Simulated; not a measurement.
Input and command of a calculation (plane waves; scalar-relativistic PAW potentials unless the input names others):

```yaml
crystal:
  lattice:
    - [-2.7435446834, 2.7709801302, 3.9043133139]
    - [2.7435446834, -2.7709801302, 3.9043133139]
    - [2.7435446834, 2.7709801302, -3.9043133139]
  atoms:
    - { symbol: Sr, position: [0.75, 0.25, 0.5] }
    - { symbol: Sr, position: [0.25, 0.75, 0.5] }
    - { symbol: Ti, position: [0.0, 0.0, 0.0] }
    - { symbol: Ti, position: [0.5, 0.5, 0.0] }
    - { symbol: O, position: [0.25, 0.25, 0.0] }
    - { symbol: O, position: [0.75, 0.75, 0.0] }
    - { symbol: O, position: [0.7253545255, 0.2253545255, 0.950709051] }
    - { symbol: O, position: [0.2253545255, 0.2746454745, 0.5] }
    - { symbol: O, position: [0.2746454745, 0.7746454745, 0.049290949] }
    - { symbol: O, position: [0.7746454745, 0.7253545255, 0.5] }
basis:
  ecutwfc: 420
kpoints:
  mp_grid: { grid: [8, 8, 8] }
hamiltonian:
  xc: pbesol
scf:
  occupations: { method: gaussian, width: 0.05 }
  max_iter: 60
output:
  forces: true
  eigenvalues: true
  stress: true
total_charge: 6
```

```bash
dft run input.yaml --threads 2 --pin off --max-ram 5120MiB --backend cpu --events-out ev --progress --plain --runs-dir out
```

Abridged log:
```
Basis set: ecut = 420 eV, 2289 PW (Γ), exchange–correlation on 80×80×80 points (8 copies of the dense FFT grid, shifted against one another)
Bands: 47, of which v1, the nominal top of the filled ones, is band 37 counted from 1 (36 counted from 0)
Symmetry: 8 space group operations
k-points: 95 of 512
SCF iter   1: F=—  HF=-15380.322758 eV  |F-HF|=—  |Δ(HF+E_count)|=         —  Δρ=3.27e-1  dr2=1.66e2  ethr=1.77e-3  ⟨swp⟩=9.7  Hψ=19643  notcnv=0  defer=1
SCF iter   2: F=—  HF=-15368.962512 eV  |F-HF|=—  |Δ(HF+E_count)|=    1.14e1  Δρ=1.26e-1  dr2=2.77e1  ethr=1.77e-3  ⟨swp⟩=3.0  Hψ=9979  notcnv=0  defer=188
SCF iter   3: F=—  HF=-15365.917714 eV  |F-HF|=—  |Δ(HF+E_count)|=    3.04e0  Δρ=6.24e-2  dr2=6.84e0  ethr=1.77e-3  ⟨swp⟩=3.2  Hψ=8258  notcnv=0  defer=188
SCF iter   4: F=—  HF=-15364.973353 eV  |F-HF|=—  |Δ(HF+E_count)|=   9.44e-1  Δρ=2.82e-2  dr2=1.35e0  ethr=1.77e-3  ⟨swp⟩=2.6  Hψ=8110  notcnv=0  defer=203
SCF iter   5: F=—  HF=-15364.742594 eV  |F-HF|=—  |Δ(HF+E_count)|=   2.31e-1  Δρ=7.34e-3  dr2=1.06e-1  ethr=1.77e-3  ⟨swp⟩=2.1  Hψ=6416  notcnv=0  defer=203
SCF iter   6: F=—  HF=-15364.727827 eV  |F-HF|=—  |Δ(HF+E_count)|=   1.48e-2  Δρ=4.92e-3  dr2=4.20e-2  ethr=1.43e-4  ⟨swp⟩=2.2  Hψ=5534  notcnv=0  defer=203
SCF iter   7: F=—  HF=-15364.718155 eV  |F-HF|=—  |Δ(HF+E_count)|=   9.67e-3  Δρ=1.59e-3  dr2=3.41e-3  ethr=5.68e-5  ⟨swp⟩=2.1  Hψ=6371  notcnv=0  defer=203
SCF iter   8: F=—  HF=-15364.717458 eV  |F-HF|=—  |Δ(HF+E_count)|=   6.97e-4  Δρ=4.20e-4  dr2=1.26e-4  ethr=4.61e-6  ⟨swp⟩=2.5  Hψ=7921  notcnv=0  defer=203
SCF iter   9: F=—  HF=-15364.717474 eV  |F-HF|=—  |Δ(HF+E_count)|=   1.56e-5  Δρ=1.13e-4  dr2=1.46e-5  ethr=1.70e-7  ⟨swp⟩=2.5  Hψ=6073  notcnv=0  defer=203
SCF iter  10: F=—  HF=-15364.717459 eV  |F-HF|=—  |Δ(HF+E_count)|=   1.52e-5  Δρ=1.76e-5  dr2=2.69e-7  ethr=1.98e-8  ⟨swp⟩=2.6  Hψ=6877  notcnv=0  defer=203
SCF iter  11: F=-15364.717459 eV  HF=-15364.717459 eV  |F-HF|=5.06e-9  |Δ(HF+E_count)|=   3.56e-7  Δρ=5.55e-6  dr2=3.28e-8  ethr=1.35e-10  ⟨swp⟩=12.2  Hψ=20613  notcnv=0
SCF 1 converged in 11 iterations: F = -15364.717459 eV  dr2 = 3.28e-8
SCF converged after 11 iterations
Free energy (F): -15364.717459 eV
Harris-Foulkes:  -15364.717459 eV  (|F-HF|=5.06e-9)
Internal energy: -15364.695218 eV  (E = F + TS)
E sigma→0 (E₀):  -15364.706338 eV
Entropy (-TS):   -0.022241 eV (-2.224 meV/atom)
Fermi energy:    7.113081 eV
--- Forces (eV/Å), atoms counted from 1 ---
  atom   1  Sr     0.00000000     0.00000000     0.00000000
  atom   2  Sr     0.00000000     0.00000000     0.00000000
  atom   3  Ti     0.00000000     0.00000000     0.00000000
  atom   4  Ti     0.00000000     0.00000000     0.00000000
  atom   5  O      0.00000000     0.00000000     0.00000000
  atom   6  O      0.00000000     0.00000000     0.00000000
  atom   7  O      0.30680538     0.37116821     0.00000000
  atom   8  O     -0.30680538     0.37116821     0.00000000
  atom   9  O     -0.30680538    -0.37116821     0.00000000
  atom  10  O      0.30680538    -0.37116821     0.00000000
--- Stress (GPa, compression-positive) ---
       55.328988       0.000000       0.000000
        0.000000      55.143149       0.000000
        0.000000       0.000000      56.920619
  P = ⅓ Tr σ = 55.7976 GPa (557.976 kbar)
```

Q: What is wrong with this input?

A: The fault is a net charge on a solid that should be neutral, 6 electrons a cell too few, offset by a uniform background, so that energy and pressure hang on that convention (total_charge: not typed → 6, the first being the value of the sound run). Setting it back cures it. The run converged all the same, with a total energy on another zero, pressure 55.80 GPa (with the neutralising background of the charged cell), largest force 0.482 eV/Å, no gap on the mesh, so convergence alone doesn't show that an input is right. A reference run from the same start on usual settings converged with pressure -1.78 GPa, largest force 0.017 eV/Å, gap on the mesh 1.93 eV.

Time: 40 s on 2 threads of Intel(R) Xeon(R) Processor @ 2.50GHz (Skylake/Cascade Lake), on a shared host, peak memory 0.69 GiB.